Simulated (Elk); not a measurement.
# Doping Si2Mo through the nuclear charge of Mo

In a virtual crystal each site holds one averaged atom with a fractional nuclear charge, a model of a random alloy or of doping without local disorder.

The cell is held:

```
cell (Å)
  -1.6000 1.6000 3.9305
  1.6000 -1.6000 3.9305
  1.6000 1.6000 -3.9305
atom  nuclear charge  fractional position
  1  14.00  0.3330 0.3330 0.0000
  2  14.00  0.6670 0.6670 0.0000
  3  42.00  0.0000 0.0000 0.0000
```

The cell is entry 1010282 of the Crystallography Open Database, unrelaxed.

Computed with Elk 11.2.3 (with local patches); functional PBEsol, scalar-relativistic. Settings: a Γ-centred 14×14×14 k mesh, Fermi–Dirac smearing of 0.054 eV, R·Kmax = 7.5, lmax = 8, sphere radii Si 2.15, Mo 2.54 bohr, no spin polarisation. Methods: all-electron APW+lo with Dirac cores.

Elk's basis wasn't converged run by run.

Atom 3 changes charge, and the electrons follow. A fractional atom takes the basis of the next heavier element. The Si 2p3/2 level counts as depth below the Fermi level (valence top where gapped). N(EF) comes from the interpolated density of states, gaps from the mesh and a band path.

| charges | gap (eV) | N(EF), interpolated DOS (states/eV/atom) | sphere electrons − Z, atom 3 | interstitial electrons | Si 2p3/2 (eV) |
| --- | --- | --- | --- | --- | --- |
| 41.60 (Nb–Mo) | 0.00 | 0.28 | -1.451 | 5.024 | 89.54 |
| 42.00 (Mo) | 0.00 | 0.09 | -1.373 | 4.993 | 90.11 |
| 42.10 (Mo–Tc) | 0.00 | 0.14 | -1.355 | 4.984 | 90.37 |
| 42.20 (Mo–Tc) | 0.00 | 0.18 | -1.339 | 4.975 | 90.49 |
| host + 0.20 e on a uniform background | 0.00 | 0.19 | -1.310 | 5.058 | ? |

**Question.** Give the missing entry: row "host + 0.20 e on a uniform background", column "Si 2p3/2 (eV)".

**Answer.** 90.56.

**Question.** One more run of the series gave gap (eV) = 0.00, N(EF), interpolated DOS (states/eV/atom) = 0.11, sphere electrons − Z, atom 3 = -1.364, interstitial electrons = 4.989, Si 2p3/2 (eV) = 90.25. Which charges did it have?

**Answer.** 42.05 (Mo–Tc). Neighbours weren't tried against these numbers.

**Question.** Test the rigid-band picture on the row 42.10 (Mo–Tc).

**Answer.** It adds 0.10 electrons a cell. With a mean N(EF) of 0.34 states/eV a cell, rigid bands would move the Fermi level by +0.30 eV. The Si 2p3/2 level deepens by +0.26 eV. The two needn't agree, since the added charge also shifts the potential at the watched atom.

Time and hardware: 6 timed runs behind this (inputs of 3 atoms) took 68 to 96 s of wall time each (median 87 s), on one thread of Intel Xeon 6975P-C (Granite Rapids). Launch command: `OMP_NUM_THREADS=1 elk`. The machines were shared with other jobs.
